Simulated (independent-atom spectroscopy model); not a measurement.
Simulated for a thin foil from relativistic binary-encounter-Bethe cross sections with tabulated yields, Coster-Kronig feeding and branching; no absorption or detector response. Only a fixed set of main lines is modelled (Kα, Kβ; from Sc Lℓ, Lη, Lα, Lβ1-4,6,15, Lγ1-3; from Gd Mα and Mβ, which are rough), and Siegbahn partners within 80 eV are merged at their weighted mean. Lines under 0.5 % are left out. Conditions: 120 keV beam, spectrum up to 10 keV.

Q: Every element of the compound shows at least one peak. Which elements are present, and in what ratio?

```csv
energy (keV),relative intensity
0.277,43.6
0.392,49.6
2.307,100.0
2.464,6.2
3.795,3.7
4.142,1.2
4.285,95.8
4.620,42.6
4.690,16.9
4.781,0.81
4.935,14.6
5.281,6.6
5.549,3.8
```

In this model the signal per atom, relative to the largest, is 0.436 for the peak at 0.277, 0.496 for the peak at 0.392, 1.00 for the peak at 2.307, 0.958 for the peak at 4.285.

A: CsCSN. Assignments: 0.277 C Kα1,2, 0.392 N Kα1,2, 2.307 S Kα1,2, 2.464 S Kβ1,3, 3.795 Cs Lℓ, 4.142 Cs Lη, 4.285 Cs Lα1,2, 4.620 Cs Lβ1, 4.690 Cs Lβ3,4, 4.781 Cs Lβ6, 4.935 Cs Lβ2,15, 5.281 Cs Lγ1, 5.549 Cs Lγ2,3. Intensity over signal per atom gives C 43.6/0.436 ≈ 100, N 49.6/0.496 ≈ 100, S 100.0/1.00 ≈ 100, Cs 95.8/0.958 ≈ 100, in the ratio 1 : 1 : 1 : 1.
